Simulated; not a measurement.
LiNbO3: opening a crack plane

LiNbO3, R3c, a = 5.190 Å, c = 14.017 Å. The program: PBE, PAW, 420 eV, Γ-centred 5×5×3 mesh on 20 atoms, Gaussian smearing 0.05 eV; no spin polarisation. One cut on (00-1) per cell of 20 atoms is opened rigidly by x, between planes of Nb and O that stand 0.88 Å apart; y is the energy per area (23.325 Å², 1 eV/Å² = 16.02 J/m²).

| x (Å) | y (J/m²) |
| --- | --- |
| 0.00 | 0.000 |
| 0.25 | 0.597 |
| 0.50 | ? |
| 0.75 | 4.113 |
| 1.00 | 6.087 |
| 1.50 | 9.019 |
| 2.00 | 10.704 |
| 3.00 | 12.197 |
| 4.50 | 12.844 |
| 6.00 | 13.044 |

Task: Fit the universal binding curve y = W[1 − (1 + x/l) e^(−x/l)] to the other rows, give the peak stress, and predict the missing value.

Result: Least squares gives W = 13.0 J/m² and l = 0.636 Å. The stress dy/dx peaks at x = l with W/(e l) = 75.2 GPa, for rigid faces. At x = 0.50: x/l = 0.786, y = 2.421 J/m². The run gave 2.128 J/m², so the fit is 0.293 J/m² too high, 2.2 % of the span of the series, against an rms of 0.119 J/m² on the fitted rows. One length l has to serve both the bottom of the well and the tail, and here they ask for different ones.

Cost: 12 runs of about 12 core-minutes in all, on Intel Xeon 6975P-C (Granite Rapids) (shared hosts).